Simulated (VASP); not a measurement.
# Sr3SnO (Pm-3m) in VASP: a series of runs

The runs below take Sr3SnO through band structure, with revTPSS, RPBE, BLYP, PW91.

Program: VASP 6.6.1. These are calculated values, not measurements. Logs are shortened: lines on timing, memory, paths and dates and some standing lists are left out, and cuts for length are marked.

## 1. The structure

Symmetry: Pm-3m, No. 221, cubic system. The conventional cell has a = 5.120 Å, b = 5.120 Å, c = 5.120 Å, α = 90.00°, β = 90.00°, γ = 90.00°. Sn (site symmetry m-3m) is surrounded by 12 Sr at 3.62 Å. Sr (site symmetry 4/mmm) is surrounded by 2 O at 2.56 Å. O (site symmetry m-3m) is surrounded by 6 Sr at 2.56 Å.

## 2. Band structure, revTPSS

INCAR

```
  PREC = Accurate
  ENCUT = 520
  EDIFF = 1E-6
  ISMEAR = -1
  SIGMA = 0.05
  LREAL = F
  LASPH = T
  NELM = 60
  ALGO = Normal
  ISIF = 2
  LWAVE = F
  LCHARG = F
  METAGGA = RTPSS
  LMIXTAU = T
```

KPOINTS

```
regular mesh
0
Gamma
  5 5 5
```

POSCAR

```
Sr3SnO
1.0
    5.1200000000      0.0000000000      0.0000000000
    0.0000000000      5.1200000000      0.0000000000
    0.0000000000      0.0000000000      5.1200000000
Sn Sr O
1 3 1
Direct
    0.0000000000      0.0000000000      0.0000000000
    0.5000000000      0.5000000000      0.0000000000
    0.5000000000      0.0000000000      0.5000000000
    0.0000000000      0.5000000000      0.5000000000
    0.5000000000      0.5000000000      0.5000000000
```

KPOINTS_OPT

```
path GXMGRX,MR
10
line-mode
reciprocal
 0.0000000000  0.0000000000  0.0000000000  G
 0.0000000000  0.5000000000  0.0000000000  X

 0.0000000000  0.5000000000  0.0000000000  X
 0.5000000000  0.5000000000  0.0000000000  M

 0.5000000000  0.5000000000  0.0000000000  M
 0.0000000000  0.0000000000  0.0000000000  G

 0.0000000000  0.0000000000  0.0000000000  G
 0.5000000000  0.5000000000  0.5000000000  R

 0.5000000000  0.5000000000  0.5000000000  R
 0.0000000000  0.5000000000  0.0000000000  X

 0.5000000000  0.5000000000  0.0000000000  M
 0.5000000000  0.5000000000  0.5000000000  R
```

Potentials or basis: VASP PAW PBE potentials, release 64 (Sn_d, Sr_sv, O).

The run is started by

```bash
$ cat potpaw_PBE.64/Sn_d/POTCAR potpaw_PBE.64/Sr_sv/POTCAR potpaw_PBE.64/O/POTCAR > POTCAR
$ mpirun -np 1 vasp_std > vasp.out
```

OUTCAR:

```text
PREC = Accurate
   ENCUT = 520
   EDIFF = 1E-6
   ISMEAR = -1
   LREAL = F
   LASPH = T
   NELM = 60
   ISIF = 2
   METAGGA = RTPSS

 ion  position               nearest neighbor table
   1  0.000  0.000  0.000-   2 3.62   3 3.62   4 3.62   3 3.62   4 3.62   2 3.62   4 3.62   4 3.62
                             2 3.62   3 3.62   3 3.62   2 3.62
   2  0.500  0.500  0.000-   5 2.56   5 2.56   4 3.62   1 3.62   3 3.62   4 3.62   3 3.62   1 3.62
                             3 3.62   3 3.62   1 3.62   4 3.62   4 3.62   1 3.62
   3  0.500  0.000  0.500-   5 2.56   5 2.56   4 3.62   1 3.62   1 3.62   2 3.62   2 3.62   4 3.62
                             2 3.62   2 3.62   1 3.62   4 3.62   1 3.62   4 3.62
   4  0.000  0.500  0.500-   5 2.56   5 2.56   3 3.62   1 3.62   1 3.62   2 3.62   1 3.62   3 3.62
                             1 3.62   2 3.62   3 3.62   2 3.62   2 3.62   3 3.62
   5  0.500  0.500  0.500-   2 2.56   3 2.56   4 2.56   2 2.56   3 2.56   4 2.56

  LATTYP: Found a simple cubic cell.
 ALAT       =     5.1200000000

  Lattice vectors:

 A1 = (   5.1200000000,   0.0000000000,   0.0000000000)
 A2 = (   0.0000000000,   5.1200000000,   0.0000000000)
 A3 = (   0.0000000000,   0.0000000000,   5.1200000000)

Analysis of symmetry for initial positions (statically):
=====================================================================
 Subroutine PRICEL returns:
 Original cell was already a primitive cell.

 Routine SETGRP: Setting up the symmetry group for a
 simple cubic supercell.

 Subroutine GETGRP returns: Found 48 space group operations
 (whereof 48 operations were pure point group operations)
 out of a pool of 48 trial point group operations.

The static configuration has the point symmetry O_h .

Analysis of symmetry for dynamics (positions and initial velocities):
=====================================================================
 Subroutine PRICEL returns:
 Original cell was already a primitive cell.

 Routine SETGRP: Setting up the symmetry group for a
 simple cubic supercell.

 Subroutine GETGRP returns: Found 48 space group operations
 (whereof 48 operations were pure point group operations)
 out of a pool of 48 trial point group operations.

The dynamic configuration has the point symmetry O_h .

 Subroutine INISYM returns: Found 48 space group operations
 (whereof 48 operations are pure point group operations),
 and found     1 'primitive' translations

----------------------------------------------------------------------------------------

                                     Primitive cell

  volume of cell :     134.2177

  direct lattice vectors                    reciprocal lattice vectors
     5.120000000  0.000000000  0.000000000     0.195312500  0.000000000  0.000000000
     0.000000000  5.120000000  0.000000000     0.000000000  0.195312500  0.000000000
     0.000000000  0.000000000  5.120000000     0.000000000  0.000000000  0.195312500

  length of vectors
     5.120000000  5.120000000  5.120000000     0.195312500  0.195312500  0.195312500

  position of ions in fractional coordinates (direct lattice)
     0.000000000  0.000000000  0.000000000
     0.500000000  0.500000000  0.000000000
     0.500000000  0.000000000  0.500000000
     0.000000000  0.500000000  0.500000000
     0.500000000  0.500000000  0.500000000

  ion indices of the primitive-cell ions
   primitive index   ion index
                 1           1
                 2           2
                 3           3
                 4           4
                 5           5

----------------------------------------------------------------------------------------

 KPOINTS: regular mesh

Automatic generation of k-mesh.
 Grid dimensions read from file:
 generate k-points for:    5    5    5

 Generating k-lattice:

  Cartesian coordinates                     Fractional coordinates (reciprocal lattice)
     0.039062500  0.000000000  0.000000000     0.200000000  0.000000000  0.000000000
     0.000000000  0.039062500  0.000000000     0.000000000  0.200000000  0.000000000
     0.000000000  0.000000000  0.039062500     0.000000000  0.000000000  0.200000000

  Length of vectors
     0.039062500  0.039062500  0.039062500

  Shift w.r.t. Gamma in fractional coordinates (k-lattice)
     0.000000000  0.000000000  0.000000000

 Subroutine IBZKPT returns following result:
 ===========================================

 Found     10 irreducible k-points:

 Following reciprocal coordinates:
            Coordinates               Weight
  0.000000  0.000000  0.000000      1.000000
  0.200000  0.000000  0.000000      6.000000
  0.400000  0.000000  0.000000      6.000000
  0.200000  0.200000  0.000000     12.000000
  0.400000  0.200000  0.000000     24.000000
  0.400000  0.400000  0.000000     12.000000
  0.200000  0.200000  0.200000      8.000000
  0.400000  0.200000  0.200000     24.000000
  0.400000  0.400000  0.200000     24.000000
  0.400000  0.400000  0.400000      8.000000
   k-points           NKPTS =     10   k-points in BZ     NKDIM =     10   number of bands    NBANDS=     30
   number of dos      NEDOS =    301   number of ions     NIONS =      5
   total plane-waves  NPLWV =  64000
   dimension x,y,z NGX =    40 NGY =   40 NGZ =   40
   dimension x,y,z NGXF=    80 NGYF=   80 NGZF=   80
   ions per type =               1   3   1
   NGX,Y,Z   is equivalent  to a cutoff of  12.99, 12.99, 12.99 a.u.
   NGXF,Y,Z  is equivalent  to a cutoff of  25.98, 25.98, 25.98 a.u.
 SYSTEM =  unknown system
   PREC   = accura    normal or accurate (medium, high low for compatibility)
   ISTART =      0    job   : 0-new  1-cont  2-samecut
   ICHARG =      2    charge: 1-file 2-atom 10-const
   ISPIN  =      1    spin polarized calculation?
   LNONCOLLINEAR =      F non collinear calculations
   LSORBIT =      F    spin-orbit coupling
   LASPH  =      T    aspherical Exc in radial PAW
   ENCUT  =  520.0 eV  38.22 Ry    6.18 a.u.   9.52  9.52  9.52*2*pi/ulx,y,z
   NELM   =     60;   NELMIN=  2; NELMDL= -5     # of ELM steps
   EDIFF  = 0.1E-05   stopping-criterion for ELM
   LREAL  =      F    real-space projection
   EDIFFG = 0.1E-04   stopping-criterion for IOM
   NSW    =      0    number of steps for IOM
   IBRION =     -1    ionic relax: 0-MD 1-quasi-New 2-CG
   NFREE  =      0    steps in history (QN), initial steepest desc. (CG)
   ISIF   =      2    stress and relaxation
   ISYM   =      2    0-nonsym 1-usesym 2-fastsym
   POTIM  = 0.5000    time-step for ionic-motion
   TEBEG  =    0.0;   TEEND  =   0.0 temperature during run
   PSTRESS=    0.0 pullay stress
   NELECT =      50.0000    total number of electrons
   NUPDOWN=      -1.0000    fix difference up-down
   EMIN   =  10.00;   EMAX   =-10.00  energy-range for DOS
   EFERMI =   0.00;   METHOD = LEGACY
   ISMEAR =    -1;   SIGMA  =   0.05  broadening in eV -4-tet -1-fermi 0-gaus
   EFERMI_NEDOS =   21; number of points for ismear=-14 and -15
   IALGO  =     38    algorithm
   IMIX   =      4    mixing-type and parameters
     AMIX     =   0.40;   BMIX     =  1.00
     AMIX_MAG =   1.60;   BMIX_MAG =  1.00
  volume/ion in A,a.u.               =      26.84       181.15
  Fermi-wavevector in a.u.,A,eV,Ry     =   1.177954  2.226010 18.879102  1.387575
  Thomas-Fermi vector in A             =   2.314291
   LORBIT       =      0    0 simple, 1 ext, 2 COOP (PROOUT), +10 PAW based schemes
   METAGGA = RTPSS    functional components
   LHFCALC =     F    Hartree Fock is set to
   AEXX    =    0.0000 exact exchange contribution
   IVDW    =     0    specifies the selected vdW correction
   LEPSILON=     F    determine dielectric tensor
   LRPA    =     F    only Hartree local field effects (RPA)
 non-spin polarized calculation
  energy-cutoff  :      520.00
  volume of cell :      134.22
 maximum number of plane-waves:      3695
 NGX is ok and might be reduce to    40
   NGX = 19   NGY = 19   NGZ = 19

 number of electron      50.0000010 magnetization

 Free energy of the ion-electron system (eV)
  ---------------------------------------------------
  ext. energy  EPLUGINS =         0.00000000
  ---------------------------------------------------
  free energy    TOTEN  =        23.72529414 eV

  energy without entropy =       23.72779597  energy(sigma->0) =       23.72654506

 E-fermi :   4.4215     XC(G=0):  -9.6374

 val. band max:        4.2426093722   @ k =   0.0000   0.0000   0.0000
 cond. band min:       4.4748312290   @ k =   0.0000   0.0000   0.0000
 fundamental gap:      0.2322218568
 Fermi energy:         4.4215231052

 k-point     1 :       0.0000    0.0000    0.0000
  band No.  band energies     occupation
      1     -32.0563      2.00000
      2     -31.9272      2.00000
      3     -31.9272      2.00000
      4     -16.0820      2.00000
      5     -16.0820      2.00000
      6     -16.0820      2.00000
[... 22 lines left out ...]
     29       4.9881      0.00002
     30       4.9881      0.00002

 k-point     2 :       0.2000    0.0000    0.0000
  band No.  band energies     occupation
      1     -32.0454      2.00000
      2     -31.9376      2.00000
      3     -31.9270      2.00000
      4     -16.0836      2.00000
      5     -16.0836      2.00000
      6     -16.0818      2.00000
[... 22 lines left out ...]
     29       5.8168      0.00000
     30       5.8168      0.00000

 k-point     3 :       0.4000    0.0000    0.0000
  band No.  band energies     occupation
      1     -32.0202      2.00000
      2     -31.9620      2.00000
      3     -31.9268      2.00000
      4     -16.0867      2.00000
      5     -16.0867      2.00000
      6     -16.0816      2.00000
[... 220 lines left out ...]
     29       6.8057      0.00000
     30       6.8537      0.00000

 k-point    10 :       0.4000    0.4000    0.4000
  band No.  band energies     occupation
      1     -31.9764      2.00000
      2     -31.9640      2.00000
      3     -31.9640      2.00000
      4     -16.1354      2.00000
      5     -16.0828      2.00000
      6     -16.0828      2.00000
[... 22 lines left out ...]
     29       7.0943      0.00000
     30       7.0943      0.00000

------------------------ aborting loop because EDIFF is reached ----------------------------------------

  FORCE on cell =-STRESS in cart. coord.  units (eV):
  Direction    XX          YY          ZZ          XY          YZ          ZX
  --------------------------------------------------------------------------------------
  -------------------------------------------------------------------------------------
  Total        0.5035238      0.5035238      0.5035238      0.0000000      0.0000000      0.0000000
  in kB        6.0106400      6.0106400      6.0106400      0.0000000      0.0000000      0.0000000
  external PRESSURE =       6.0106400 kB  Pullay stress =       0.0000000 kB

 VOLUME and BASIS-vectors are now :
 -----------------------------------------------------------------------------
  energy-cutoff  :      520.00
  volume of cell :      134.22
      direct lattice vectors                 reciprocal lattice vectors
     5.120000000  0.000000000  0.000000000     0.195312500  0.000000000  0.000000000
     0.000000000  5.120000000  0.000000000     0.000000000  0.195312500  0.000000000
     0.000000000  0.000000000  5.120000000     0.000000000  0.000000000  0.195312500

 POSITION                                       TOTAL-FORCE (eV/Angst)
 -----------------------------------------------------------------------------------
      0.00000      0.00000      0.00000         0.000000      0.000000      0.000000
      2.56000      2.56000      0.00000         0.000000      0.000000      0.000000
      2.56000      0.00000      2.56000         0.000000      0.000000      0.000000
      0.00000      2.56000      2.56000         0.000000      0.000000      0.000000
      2.56000      2.56000      2.56000         0.000000      0.000000      0.000000
 -----------------------------------------------------------------------------------
    total drift:                                0.000000      0.000000     -0.000000

  FREE ENERGIE OF THE ION-ELECTRON SYSTEM (eV)
  ---------------------------------------------------
  free  energy   TOTEN  =        23.7252941439 eV

  energy  without entropy=       23.7277959728  energy(sigma->0) =       23.72654506
```

Wall time 15 min (1 thread of AMD EPYC 7R43 (Zen 3), shared host); peak memory 0.26 GiB.

What came out:

| Property | Result |
| --- | --- |
| Free energy | 23.7253 eV |
| Pressure | 0.6 GPa |
| Band gap along the path | none (metal or under the smearing width) |

Levels at the corners of the path, in eV from the Fermi level:
```csv
point,band 23,band 24,band 25,band 26,band 27,band 28
Γ,-0.18,-0.18,0.05,0.05,0.05,0.57
X,-2.95,-0.88,-0.88,1.07,1.10,2.35
X,-2.95,-0.88,-0.88,1.07,1.10,2.35
M,-2.04,-2.04,-1.17,1.66,2.25,2.25
M,-2.04,-2.04,-1.17,1.66,2.25,2.25
Γ,-0.18,-0.18,0.05,0.05,0.05,0.57
Γ,-0.18,-0.18,0.05,0.05,0.05,0.57
R,-1.13,-1.13,-1.13,0.90,0.90,0.90
R,-1.13,-1.13,-1.13,0.90,0.90,0.90
X,-2.95,-0.88,-0.88,1.07,1.10,2.35
M,-2.04,-2.04,-1.17,1.66,2.25,2.25
R,-1.13,-1.13,-1.13,0.90,0.90,0.90
```

Caveat: the PAW data sets were made with another functional, which shifts forces and pressure a little; spin-orbit coupling is left out, which moves the levels of the heavy elements.

[end of part 1 of 2]
